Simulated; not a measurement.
CaMn2P2:

```
Mn Ca P
1.0
     3.79455    0.00000    0.00000
    -1.89728    3.28618    0.00000
     0.00000    0.00000    6.78174
Mn Ca P
2 1 2
Direct
  0.66667 0.33333 0.38335
  0.33333 0.66667 0.61665
  0.00000 0.00000 0.00000
  0.33333 0.66667 0.28199
  0.66667 0.33333 0.71801
```

The cell is a database's computed one.

```yaml
Program: an electronic-structure code
Task: relaxation of cell and atoms
Functional: PBE
Dispersion: D3(BJ)
Potentials_or_basis: built-in PAW
Cutoff: "420 eV (not typed: the program's choice for these potentials)"
k_mesh: 8 × 8 × 4
Occupations: fermi-dirac, width 0.05 eV
Spin: collinear spin, ferromagnetic start
Starting_moments: "[4.0, 4.0, 0.0, 0.0, 0.0] μB"
```

At the start: volume 16.91 Å³/atom.

**Question.** Where does the relaxation end?

**Answer.** It ends after 6 steps and the volume is 16.16 Å³/atom (-4.4 %); space group P-3m1 (No. 164, to 0.05 Å); moment 3.59 μB per cell.

Step by step:
```
step  energy change (eV)  largest force (eV/Å)  volume (Å³)
   1              0.0000                0.0697        84.57
   2             -0.0367                0.2998        80.74
   3             -0.0502                0.0521        80.83
   4             -0.0506                0.0100        80.83
   5             -0.0507                0.0002        80.81
   6             -0.0501                0.0002        80.81
```

Final structure:
```xyz
5
Lattice="3.7385 0.0000 0.0000 -1.8693 3.2377 0.0000 0.0000 0.0000 6.6765" Properties=species:S:1:pos:R:3 pbc="T T T"
Mn    1.8693    1.0792    2.5591
Mn    0.0000    2.1584    4.1174
Ca    0.0000    0.0000    0.0000
P     0.0000    2.1584    1.8699
P     1.8693    1.0792    4.8066
```

Caveat: the plane-wave basis is chosen anew once the cell has moved, so the energies of steps on either side of that aren't comparable; only a ferromagnetic start was run, and an antiferromagnetic order may lie lower in energy.

Time and hardware: the PBE+D3(BJ) cell relaxation behind this (5 atoms in its input) needed 98 s of wall time on 2 threads of Intel Xeon at 2.5 GHz (Skylake/Cascade Lake), with a peak memory of 0.52 GiB. Command: `dft run input.yaml --threads 2 --pin off --max-ram 5632MiB --backend cpu --events-out ev --progress --plain --runs-dir out`. The host was shared with other jobs. The program was a development build.
